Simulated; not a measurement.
**AlAs: computed properties**

All numbers below come from an electronic-structure code, DFT PBE, scalar-relativistic, plane waves, PAW.

Settings: cutoff 420 eV, Γ-centred mesh 14×14×20 on the computed 2-atom cell, Gaussian smearing of 0.10 eV; no spin polarisation.

The structure is relaxed at this level of theory with its symmetry kept, and needn't be the ground state of this composition.

```cif
data_structure
_symmetry_space_group_name_H-M 'P4/mmm'
_symmetry_Int_Tables_number 123
_cell_length_a 3.7294
_cell_length_b 3.7294
_cell_length_c 2.8114
_cell_angle_alpha 90.000
_cell_angle_beta 90.000
_cell_angle_gamma 90.000
_cell_volume 39.10
loop_
_atom_site_label
_atom_site_type_symbol
_atom_site_symmetry_multiplicity
_atom_site_Wyckoff_symbol
_atom_site_fract_x
_atom_site_fract_y
_atom_site_fract_z
_atom_site_occupancy
Al1 Al 1 a 0.00000 0.00000 0.00000 1
As1 As 1 c 0.50000 0.50000 0.00000 1
```

| Quantity | Value |
| --- | --- |
| Space group | P4/mmm (No. 123) |
| Volume per atom | 19.55 Å³ |
| Formation energy from the elements' standard states (uncorrected) | +0.025 eV/atom |
| Kohn–Sham band gap | none (metal) |
| Density of states at the Fermi level | 0.8 states/eV per cell |
| Orbital (Löwdin) character within 0.5 eV of the Fermi level | As 4p 50 %, Al 3p 34 %, Al 3s 10 % |
| Bader charge by site (e) | Al (1 in the cell) 1.12, As (1 in the cell) -1.12 |

Another cell of AlAs relaxed alike, in F-43m, lies 0.51 eV/atom lower, so this cell isn't the stable form at this level.

The cell was found from a structure generator's guess, not taken from experiment. Löwdin shares on free-atom orbitals overweight diffuse shells.

Wall time of the runs with 2 atoms in the input, where recorded: PBE single point, 40 s; PBE cell relaxation (2 runs), 8.2 to 78 s each. They ran on one thread of Arm Neoverse V1. Launch command: `dft run input.yaml --threads 1 --pin off --max-ram 2560MiB --backend cpu --events-out ev --progress --plain --runs-dir out`. This isn't a like-for-like benchmark. The hosts were shared with other jobs. The program was a development build.
